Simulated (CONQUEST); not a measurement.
Crystal: TiNi.

```
Ni Ti
1.0
     2.98807    0.00000    0.00000
     0.00000    2.98807    0.00000
     0.00000    0.00000    2.98807
Ni Ti
1 1
Cartesian
  0.0000 0.0000 0.0000
  1.4940 1.4940 1.4940
```

The cell comes from a database or a generator and needn't be the stable form of this composition.

- Program: CONQUEST 1.3
- Task: single point
- Functional: PBEsol
- Potentials or basis: PseudoDojo NC PBEsol, DZP, grid cutoff 150 Ha
- k mesh: 9 × 9 × 9
- Occupations: fermi-dirac, width 0.05 eV
- Spin: collinear spin, ferromagnetic start
- Starting moments: [1.0, 1.0] μB

On this cell: pressure -0.7 GPa; largest force zero by symmetry; net moment 0.00 μB per cell; band gap on the k mesh none (metal or under the smearing width).

The same run follows on a disturbed copy (atoms moved at random, drawn with an rms of 0.05 Å):

```
CELL_PARAMETERS angstrom
2.98807 0.00000 0.00000
0.00000 2.98807 0.00000
0.00000 0.00000 2.98807
ATOMIC_POSITIONS crystal
Ni 0.98664 0.00126 0.01886
Ti 0.50955 0.49515 0.49813
```

What does the disturbed cell give?

The energy (extrapolated to zero smearing) moves by +10.7 meV/atom; pressure -0.4 GPa; largest force 0.470 eV/Å; net moment 0.00 μB per cell; band gap on the k mesh none (metal or under the smearing width).

Forces on the atoms (eV/Å):
```
Ni   0.338 -0.088 -0.314
Ti  -0.331  0.089  0.308
```

Stress tensor (GPa, compression positive):
```
-0.55 -0.06 -0.13
-0.06 -0.18  0.03
-0.13  0.03 -0.45
```

Caveats: the basis of atomic orbitals isn't converged, which shifts pressures, moduli and gaps.

Two timed runs behind this (PBEsol single point) took 17 min of wall time each, on one thread of Intel Xeon Platinum 8259CL (Skylake/Cascade Lake). Launch command: `OMP_NUM_THREADS=1 Conquest`. The hosts were shared, so the times are rough.
